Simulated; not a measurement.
Runs of the program on In2Au. Symmetry: Fm-3m, No. 225, cubic system. The conventional cell has a = 6.502 Å, b = 6.502 Å, c = 6.502 Å, α = 90.00°, β = 90.00°, γ = 90.00°. Around Au (site symmetry m-3m) lie 8 In at 2.82 Å. Around In (site symmetry -43m) lie 4 Au at 2.82 Å.

| task | level | spin | cell | k mesh | cutoff (eV) | points for each segment of the path | mesh quality | gap on the mesh (eV) | pressure (GPa) | relaxed volume (Å³/atom) |
| --- | --- | --- | --- | --- | --- | --- | --- | --- | --- | --- |
| band structure | revPBE | off | as given | 7 × 7 × 7 | 420 | 14 | not flagged | none | 7.7 | - |
| single point | PBE0 | off | as given | 4 × 4 × 4 | 420 | - | coarse | none | 3.0 | - |
| band structure | r2SCAN | off | as given | 7 × 7 × 7 | 500 | 14 | not flagged | none | 2.5 | - |
| band structure | BLYP | off | as given | 7 × 7 × 7 | 420 | 14 | not flagged | none | 12.3 | - |
| single point | PBEsol0 | off | as given | 4 × 4 × 4 | 420 | - | coarse | none | -0.1 | - |
| relaxation of cell and atoms | BLYP | off | relaxed | 7 × 7 × 7 | 420 | - | not flagged | none | 0.0 | (c) |
| single point | B3LYP | off | as given | 4 × 4 × 4 | 420 | - | coarse | none | (a) | - |
| band structure | r2SCAN | SOC, no magnetisation | as given | 5 × 5 × 5 | 500 | 14 | not flagged | none | 1.3 | - |
| single point | HF | off | as given | 4 × 4 × 4 | 420 | - | coarse | none | 9.3 | - |
| single point | r2SCAN50 | off | as given | 4 × 4 × 4 | 500 | - | coarse | none | 0.2 | - |
| band structure | HSE06 | off | as given | 4 × 4 × 4 | 420 | 4 | coarse | none | (b) | - |
| relaxation of cell and atoms | revPBE | off | relaxed | 7 × 7 × 7 | 420 | - | not flagged | - | 0.0 | 25.87 |

Alike in all rows: potentials or basis built-in PAW; smearing fermi-dirac 0.05 eV.

Task: Estimate the missing entries.

Result: (a) 7.9; (b) 3.1; (c) 27.80.

Caveats: some runs use coarse meshes; the PAW data sets come from PBE, with cores solved anew for the run's functional, which leaves a small shift of forces and pressure; the thresholds are loose for stress (some runs); spin-orbit coupling is left out, which moves the levels of the heavy elements (some runs); the plane-wave basis is chosen anew once the cell has moved, so the energies of steps on either side of that aren't comparable (some runs); the volume moved by over 15 % (some runs); the volume moved by +21 % from the deposited cell, more than functionals usually miss (some runs); the volume moved by +13 % from the deposited cell, more than functionals usually miss (some runs).

A k mesh can miss the band edges, and rows without SOC leave out spin-orbit coupling on Au, In.

A gap of «none» marks a metal or a gap under the smearing width.

Runs at the PBE level aren't shown here.

Timing: 12 timed runs behind this (inputs of 3 atoms) took 4.3 s to 2.2 min of wall time each (median 7.7 s), on 2 threads of various AMD EPYC, Arm Neoverse and Intel Xeon processors. For example: BLYP band structure, 4.3 s; revPBE band structure, 6.1 s; PBE0 single point, 7.2 s; B3LYP single point, 15 s; r2SCAN50 single point, 22 s; HSE06 band structure, 2.2 min. Launch command: `dft run input.yaml --threads 2 --pin off --max-ram 5632MiB --backend cpu --events-out ev --progress --plain --runs-dir out`. The times give a sense of scale, and aren't a controlled comparison. The hosts were shared, so the times are rough. The program was a development build.
